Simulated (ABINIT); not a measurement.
TmSb:

```xyz
2
Lattice="0.0000 3.0527 3.0527 3.0527 0.0000 3.0527 3.0527 3.0527 0.0000" Properties=species:S:1:pos:R:3 pbc="T T T"
Tm    3.0527    3.0527    3.0527
Sb    0.0000    0.0000    0.0000
```

| Item | Value |
| --- | --- |
| Program | ABINIT 10.8.3 (patched build) |
| Task | relaxation of cell and atoms |
| Functional | LDA |
| Potentials or basis | JTH PAW LDA v2.0 |
| Cutoff | 544 eV |
| k mesh | 6 × 6 × 6 |
| Occupations | fermi-dirac, width 0.05 eV |
| Spin | collinear spin, ferromagnetic start |
| Starting moments | [2.0, 0.0] μB |

At the start: pressure -1.3 GPa; volume 28.45 Å³/atom.

Problem. How do energy, volume and symmetry change on relaxing?

Solution. Over 4 steps the energy falls by 3.0 meV/atom and the volume is 27.76 Å³/atom (-2.4 %); space group Fm-3m (No. 225, to 0.05 Å); moment 1.52 μB per cell.

Step by step:
```csv
step,energy change (eV),largest force (eV/Å),pressure (GPa),volume (Å³)
1,0.0000,0.0000,-1.33,56.90
2,-0.0018,0.0000,-1.12,56.66
3,-0.0059,0.0000,0.05,55.46
4,-0.0059,0.0000,0.00,55.51
```

Final structure:
```
Tm Sb
1.0
     0.00000    3.02774    3.02774
     3.02774    0.00000    3.02774
     3.02774    3.02774    0.00000
Tm Sb
1 1
Direct
  0.50000 0.50000 0.50000
  0.00000 0.00000 0.00000
```

Caveat: the magnetic or orbital state may not be the lowest; without U or exact exchange the f levels are misplaced, which can close gaps and shift moments and volumes.

Cost: the LDA cell relaxation behind this (2 atoms in its input) took 2.4 min of wall time on 4 MPI ranks of Intel Xeon 6975P-C (Granite Rapids). Launch command: `mpirun --bind-to none -np 4 abinit run.abi > log 2>&1`. The host was shared, so the time is rough.
